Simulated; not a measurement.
**Bi: the effect of target pressure**

The system is Bi.

```
CELL_PARAMETERS angstrom
-1.98143 1.98143 1.98143
1.98143 -1.98143 1.98143
1.98143 1.98143 -1.98143
ATOMIC_POSITIONS crystal
Bi 0.00000 0.00000 0.00000
```

This isn't the form of Bi at room conditions, which is rhombohedral.

Alike in all runs:

```yaml
Program: an electronic-structure code
Task: relaxation of cell and atoms
Functional: PBEsol
Potentials_or_basis: built-in PAW
Cutoff: "420 eV (not typed: the program's choice for these potentials)"
k_mesh: 9 × 9 × 9
Occupations: fermi-dirac, width 0.05 eV
Spin: no spin polarisation
```

Each run relaxes the cell or the atoms first.

| target pressure | relaxed volume (Å³/atom) |
| --- | --- |
| 0 GPa | 30.05 |
| 2 GPa | 29.10 |
| 5 GPa | 27.93 |
| 10 GPa | 26.42 |
| 20 GPa | ? |
| 30 GPa | 22.93 |

What does the run with target pressure 20 GPa give?

Relaxed volume 24.35 Å³/atom.

Worked out: In Murnaghan's law V^(-B') rises as a straight line in P. The other rows fit best with B' = 4.4, V0 = 30.05 Å³/atom and B0 = 58 GPa, which gives 24.35 Å³/atom at 20 GPa, against the run's 24.35.

Caveats: the plane-wave basis is chosen anew once the cell has moved, so the energies of steps on either side of that aren't comparable; the PAW data sets come from PBE, with cores solved anew for the run's functional, which leaves a small shift of forces and pressure; the volume moved by over 15 % (some runs).

Run times: 6 timed runs behind this (PBEsol cell relaxation) took 2.5 to 3.7 s of wall time each (median 2.9 s), on 2 threads of Arm Neoverse V1. Launch command: `dft run input.yaml --threads 2 --pin off --max-ram 5632MiB --backend cpu --events-out ev --progress --plain --runs-dir out`. The hosts were shared with other jobs. The program was a development build.
